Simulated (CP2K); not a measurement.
## MnS under changes of volume

One of the cells (17.667 Å³/atom); the others are scaled copies at fixed shape and fractional positions:

```
Mn S
1.0
     3.68332    0.00000    0.00000
     1.84166    3.18985    0.00000
     1.84166    1.06328    3.00742
Mn S
1 1
Direct
  0.00000 0.00000 0.00000
  0.50000 0.50000 0.50000
```

| Item | Value |
| --- | --- |
| Program | CP2K 2026.2 |
| Functional | PBEsol |
| Potentials or basis | GTH_POTENTIALS Mn GTH-PBE-q15; POTENTIAL_UZH S GTH-PBE-q6; TZVP-MOLOPT-SR-GTH, TZVP-MOLOPT-PBE-GTH basis |
| Density cutoff | 6803 eV |
| k mesh | 9 × 9 × 9 |
| Occupations | fermi-dirac, width 0.05 eV |
| Spin | collinear spin, ferromagnetic start |
| Starting moments | [4.0, 0.0] μB |

| volume (Å³/atom) | energy over the lowest point (meV/atom) | pressure (GPa) | moment (μB per cell) |
| --- | --- | --- | --- |
| 16.607 | 0.00 | -2.6 | 4.63 |
| 16.961 | 6.79 | -3.7 | 4.68 |
| 17.314 | 16.19 | -4.9 | 4.72 |
| 17.667 | 27.91 | -5.8 | 4.77 |
| 18.021 | 41.68 | -6.7 | 4.81 |
| 18.374 | 57.38 | -7.6 | 4.84 |
| 18.727 | ? | ? | ? |

What does the run at 18.727 Å³/atom give?

Energy over the lowest point 74.91 meV/atom; pressure -8.4 GPa; moment 4.87 μB per cell.

Worked out: A Birch-Murnaghan fit of order 3 (a polynomial in V^(-2/3)) to the other rows has no minimum within the range. It gives 74.71 meV/atom at 18.727 Å³/atom, against the run's 74.91, and -dE/dV = -8.2 GPa, against -8.4. A straight line through the other rows of the moment, of slope 0.12 μB per Å³/atom, extrapolates to 4.89 μB, against the run's 4.87.

Energies are extrapolated to zero smearing.

Caveats: the potentials were made for another functional, which shifts forces and pressure; the basis of atomic orbitals isn't converged, which shifts pressures, moduli and gaps; a cell with one magnetic atom can't hold antiferromagnetic order, which such compounds often take.

Run times: 7 timed runs behind this (PBEsol single point; inputs of 2 atoms) took 40 to 63 s of wall time each (median 47 s), on one thread of AMD EPYC 9R45 (Zen 5). Launch command: `OMP_NUM_THREADS=1 cp2k.psmp -i mns_eos.inp -o mns_eos.out`. The hosts were shared, so the times are rough.
